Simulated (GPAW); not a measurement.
The system is CoO.

```
Co O
1.0
     1.60222    0.92504    2.56647
    -1.60222    0.92504    2.56647
     0.00000   -1.85008    2.56647
Co O
1 1
Direct
  0.99898 0.99898 0.99898
  0.75102 0.75102 0.75102
```

Measurements of this composition are mostly on another form, of space group No. 225.

```yaml
Program: GPAW 26.7.0
Task: relaxation of cell and atoms
Functional: r2SCAN
Dispersion: D4
Potentials_or_basis: GPAW PAW data sets (gpaw-data 1.2.1)
Cutoff: 800 eV
Basis: pw
k_mesh: 6 × 6 × 6
Occupations: fermi-dirac, width 0.05 eV
Spin: collinear spin, ferromagnetic start
Starting_moments: "[2.0, 0.0] μB"
```

At the start: pressure 4.0 GPa; volume 11.41 Å³/atom.

Problem. How do energy, volume and symmetry change on relaxing?

Solution. Over 4 steps the energy falls by 9.3 meV/atom and the volume is 11.67 Å³/atom (+2.3 %); space group F-43m (No. 216, to 0.05 Å); moment 3.00 μB per cell.

The path:
```
step  energy change (eV)  largest force (eV/Å)  pressure (GPa)  volume (Å³)
   1              0.0000                0.4077            4.04        22.82
   2             -0.0093                0.2404            3.00        22.96
   3             -0.0180                0.0220            0.86        23.28
   4             -0.0185                0.0435            0.44        23.35
```

Final structure:
```yaml
crystal:
  lattice:
    - [1.60813, 0.92846, 2.60600]
    - [-1.60813, 0.92846, 2.60600]
    - [0.00000, -1.85691, 2.60600]
  atoms:
    - { symbol: Co, position: [0.00115, 0.00115, 0.00115] }
    - { symbol: O, position: [0.74885, 0.74885, 0.74885] }
```

Caveat: the k mesh is coarse; each step starts from the last one's moments, so a moment once lost doesn't come back; the real-space grid changes only in steps as the cell moves; the PAW data sets were made with another functional, which shifts forces and pressure a little; a cell with one magnetic atom can't hold antiferromagnetic order, which such compounds often take.

Run time: the r2SCAN+D4 cell relaxation behind this (2 atoms in its input) needed 10 min on one thread of Arm Neoverse V1. The host was shared, so the time is rough.
